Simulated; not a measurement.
A crystal relaxed with r2SCAN in a plane-wave code has space group R3m:H (No. 160) and a = 4.471 Å, c = 22.070 Å.

```json
{"atom": "Xx", "site": "3a", "x": "0.3333", "y": "0.6667", "z": "0.1662"}
{"atom": "Cd", "site": "3a", "x": "0.0000", "y": "0.0000", "z": "0.0016"}
{"atom": "Te", "site": "3a", "x": "0.0000", "y": "0.0000", "z": "0.1296"}
{"atom": "Te", "site": "3a", "x": "0.3333", "y": "0.6667", "z": "0.2860"}
```

r2SCAN gives a direct gap of 1.22 eV at Γ. The HSE06 gap is direct at Γ: 1.64 eV. The PBE gap is direct at Γ: 0.71 eV. Meshes: r2SCAN 6×6×6, HSE06 4×4×4, PBE 6×6×6.

Question: Which element is Xx?
A. Zn
B. Mg
C. Hg

Answer: A. Xx is Zn: a 4-atom cell of ZnCdTe2 (R3m) from a materials database. Around Zn lie 4 Te at 2.64–2.70 Å; around Cd lie 4 Te at 2.80–2.83 Å; around Te lie 3 Zn at 2.70 Å and 1 Cd at 2.83 Å; around Te lie 1 Zn at 2.64 Å and 3 Cd at 2.80 Å.

The values are computed, spin-unpolarised, and not measurements.

No spin-orbit coupling is included; it can move band edges with weight on the heavy atoms by tenths of an eV.

Run times: 7 timed runs behind this (inputs of 4 atoms) took 13 s to 3.9 min of wall time each (median 29 s), on 2 threads of Arm Neoverse V1. Among them: PBE band structure, 19 s; HSE06 single point, 3.9 min. Each time covers all that its run computed. The hosts were shared with other jobs. The program was a development build.
